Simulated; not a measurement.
Strain response of ScGa$_{3}$

The calculation used an electronic-structure code, DFT r2SCAN, scalar-relativistic, plane waves, PAW. Run with 500 eV cutoff, 14×14×14 k-mesh, Gaussian smearing of 0.10 eV, no spin polarisation.

Starting point, cell and atoms relaxed:

```
CELL_PARAMETERS angstrom
4.07544 0.00000 0.00000
0.00000 4.07544 0.00000
0.00000 0.00000 4.07544
ATOMIC_POSITIONS crystal
Sc 0.00000 0.00000 0.00000
Ga 0.00000 0.50000 0.50000
Ga 0.50000 0.00000 0.50000
Ga 0.50000 0.50000 0.00000
```

Deformation: biaxial strain in the a-b plane, with the length and tilt of c and the atoms relaxed, all within the symmetry that the strain leaves. Energies are extrapolated to zero smearing. Stress is positive in compression, on the Cartesian axes of the cell above. On this cell's mesh the reference holds a stress of up to 0.19 GPa.

```tsv
strain (%)	ΔE (meV/atom)	a (Å)	b (Å)	c (Å)	σxx (GPa)	σyy (GPa)	σzz (GPa)
-3.0	17.4	3.953	3.953	4.150	5.95	5.95	-0.01
-2.0	7.3	3.994	3.994	4.120	3.76	3.76	0.00
-1.0	1.6	4.035	4.035	4.094	1.71	1.71	0.00
+0.0	0.0	4.075	4.075	4.075	-0.19	-0.19	-0.19
+1.0	2.1	4.116	4.116	4.047	-1.77	-1.77	0.00
+2.0	7.4	4.157	4.157	4.023	-3.23	-3.23	0.00
+3.0	15.8	4.198	4.198	3.999	-4.47	-4.47	0.00
```

Wall time of the runs with 4 atoms in the input, where recorded: r2SCAN single point, 32 s; r2SCAN cell relaxation (6 runs), 3.6 to 5.3 min each. They ran on one thread of Arm Neoverse V1. Each time covers all that its run computed. The hosts were shared, so the times are rough. The program was a development build.
